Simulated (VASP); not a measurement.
## LiHF2 (strained database structure): one PBE single-point calculation in two programs

```
Li H F
1.0
     2.49977   -1.41704   -0.25696
     2.55847    1.51820   -0.25696
    -2.92719   -0.05854    4.68457
Li H F
1 1 2
Direct
  0.00000 0.00000 0.00000
  0.00000 0.00000 0.50000
  0.17021 0.17593 0.75978
  0.82979 0.82407 0.24022
```

Each program uses its own PAW datasets. VASP's cell holds 18 valence electrons and the unnamed code's 18. The unnamed code's stress includes a Pulay correction; VASP's doesn't.

Cutoffs: 520 eV in VASP, 420 eV in the unnamed code. k meshes: 10×10×6 and 10×10×6.

```
                                VASP    unnamed
gap between bands v and c    8.39 eV    8.42 eV
         least direct gap    8.59 eV    8.62 eV
                 pressure    4.6 GPa    4.9 GPa
            largest force  0.18 eV/Å  0.11 eV/Å
```

Band v is the last that the valence electrons fill when counted band by band, and c is the next. Levels in eV from the top of v, the unnamed code:

```json
{"point": "Γ", "v−1": "-0.29", "v": "-0.20", "c": "8.42", "c+1": "13.18"}
{"point": "C", "v−1": "-1.24", "v": "-0.52", "c": "14.23", "c+1": "14.51"}
{"point": "C_2", "v−1": "-1.24", "v": "-0.52", "c": "14.23", "c+1": "14.51"}
{"point": "Y_2", "v−1": "-1.09", "v": "-0.19", "c": "13.90", "c+1": "14.34"}
{"point": "M_2", "v−1": "-0.67", "v": "-0.55", "c": "11.87", "c+1": "14.06"}
{"point": "D", "v−1": "-0.94", "v": "-0.57", "c": "14.19", "c+1": "14.51"}
{"point": "D_2", "v−1": "-0.94", "v": "-0.57", "c": "14.19", "c+1": "14.51"}
{"point": "A", "v−1": "-0.09", "v": "0.00", "c": "9.39", "c+1": "12.50"}
```

VASP:

| point | v−1 | v | c | c+1 |
| --- | --- | --- | --- | --- |
| Γ | -0.29 | -0.20 | 8.39 | 13.15 |
| C | -1.25 | -0.53 | 14.20 | 14.49 |
| C_2 | -1.25 | -0.53 | 14.20 | 14.49 |
| Y_2 | -1.10 | -0.19 | 13.88 | 14.34 |
| M_2 | -0.68 | -0.56 | 11.84 | 14.03 |
| D | -0.94 | -0.58 | 14.16 | 14.49 |
| D_2 | -0.94 | -0.58 | 14.16 | 14.49 |
| A | -0.09 | 0.00 | 9.36 | 12.51 |

Forces (eV/Å), VASP:

```tsv
atom	Fx	Fy	Fz
Li	0.000	0.000	0.000
H	0.000	0.000	0.000
F	0.018	0.001	0.174
F	-0.018	-0.001	-0.174
```

unnamed code:

| atom | Fx | Fy | Fz |
| --- | --- | --- | --- |
| Li | 0.000 | 0.000 | 0.000 |
| H | 0.000 | 0.000 | 0.000 |
| F | 0.011 | 0.000 | 0.109 |
| F | -0.011 | 0.000 | -0.109 |

The PBE single point behind this (4 atoms in its input) took 2.1 min on one MPI rank of Intel Xeon Platinum 8488C. Launch command: `mpirun -np 1 vasp_std`. The host was shared, so the time is rough.
